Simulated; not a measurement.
**MoPbO4 (I4_1/a): an equation of state far from equilibrium**

The task here is to estimate one member of a computed series from the others.

Computed with an electronic-structure code (DFT PBE, scalar-relativistic, plane waves, PAW, unless a step's input says otherwise).

## The structure to begin with

It takes space group I4_1/a (No. 88, tetragonal). The conventional cell has a = 5.509 Å, b = 5.509 Å, c = 12.311 Å, α = 90.00°, β = 90.00°, γ = 90.00°. Around Mo (site symmetry -4) lie 4 O at 1.79 Å. Pb (site symmetry -4) is surrounded by 8 O at 2.66 to 2.68 Å. O (site symmetry 1) has 1 Mo at 1.79 Å as nearest neighbours.

As a file:

```cif
data_structure
_symmetry_space_group_name_H-M 'I4_1/a:1'
_symmetry_Int_Tables_number 88
_cell_length_a 5.5095
_cell_length_b 5.5095
_cell_length_c 12.3105
_cell_angle_alpha 90.000
_cell_angle_beta 90.000
_cell_angle_gamma 90.000
_cell_volume 373.68
loop_
_atom_site_label
_atom_site_type_symbol
_atom_site_symmetry_multiplicity
_atom_site_Wyckoff_symbol
_atom_site_fract_x
_atom_site_fract_y
_atom_site_fract_z
_atom_site_occupancy
Mo1 Mo 4 b 0.50000 0.00000 0.25000 1
Pb1 Pb 4 a 0.00000 0.50000 0.25000 1
O1 O 16 f 0.73465 0.86535 0.17002 1
```

An earlier run at PBE left this cell at 15.570 Å³/atom and 0.01 GPa (6×6×6 mesh).

The first run:

Contents of input.yaml:

```yaml
crystal:
  lattice:
    - [-2.7175082825, 2.7175082825, 6.0720619005]
    - [2.7175082825, -2.7175082825, 6.0720619005]
    - [2.7175082825, 2.7175082825, -6.0720619005]
  atoms:
    - { symbol: Mo, position: [0.25, 0.75, 0.5] }
    - { symbol: Mo, position: [0.5, 0.5, 0.0] }
    - { symbol: Pb, position: [0.75, 0.25, 0.5] }
    - { symbol: Pb, position: [0.0, 0.0, 0.0] }
    - { symbol: O, position: [0.0353666945, 0.9046691895, 0.5999997836] }
    - { symbol: O, position: [0.6546691895, 0.5546694059, 0.369302495] }
    - { symbol: O, position: [0.3046694059, 0.4353669109, 0.4000002164] }
    - { symbol: O, position: [0.1853669109, 0.2853666945, 0.630697505] }
    - { symbol: O, position: [0.7146333055, 0.3453308105, 0.9000002164] }
    - { symbol: O, position: [0.0953308105, 0.6953305941, 0.130697505] }
    - { symbol: O, position: [0.4453305941, 0.8146330891, 0.0999997836] }
    - { symbol: O, position: [0.5646330891, 0.9646333055, 0.869302495] }
basis:
  ecutwfc: 420
  ecutrho_ratio: 4
kpoints:
  mp_grid: { grid: [6, 6, 6] }
hamiltonian:
  xc: pbe
scf:
  occupations: { method: gaussian, width: 0.05 }
output:
  forces: true
  stress: true
  eigenvalues: true
relax:
  f_tol: 0.01
  max_steps: 40
  cell: { stress_tol: 0.1, fix: [volume] }
```

Started as:

```sh
dft run input.yaml --threads 4 --pin off --max-ram 10240MiB --backend cpu --events-out ev --progress --plain --runs-dir out
```

Steps of the session up to this table: Volume × 0.96; Volume × 1.04; Volume × 0.92; Volume × 0.88; Volume × 0.84; Volume × 0.8.

One of the session's tables, all rows but one given; the rest of the session is left out.

| volume (Å³/atom) | energy above the lowest (meV/atom) | pressure (GPa) | gap on the mesh (eV) |
| --- | --- | --- | --- |
| 12.456 | 186.6 | 23.0 | 1.53 |
| 13.079 | ? | ? | ? |
| 13.702 | 57.4 | 11.0 | 2.18 |
| 14.324 | 23.6 | 6.6 | 2.45 |
| 14.947 | 5.5 | 2.9 | 2.68 |
| 15.570 | 0.0 | 0.0 | 2.86 |
| 16.193 | 4.6 | -2.3 | 3.00 |

**Question.** Estimate the row for volume (Å³/atom) = 13.079.

Worked estimate for «energy above the lowest (meV/atom)». A straight line through the neighbours (12.456, 186.6) and (13.702, 57.4) gives 186.6 + (57.4 − 186.6) × (13.079 − 12.456) / (13.702 − 12.456) = 122.0; a parabola fitted to 3 rows on both sides gives 111.7.

As computed: energy above the lowest (meV/atom): 110.4; pressure (GPa): 16.5; gap on the mesh (eV): 1.87. In «energy above the lowest (meV/atom)» the line misses by +11.6 and the parabola by +1.3.

Limits of these values: Other structures may be lower in enthalpy at these pressures.

Wall time of the runs with 12 atoms in the input, where recorded: PBE fixed-volume relaxation (6 runs), 30 to 44 s each; PBE cell relaxation, 80 s. They ran on 4 threads of Arm Neoverse V1. This isn't a like-for-like benchmark. The hosts were shared, and the program was a development build.
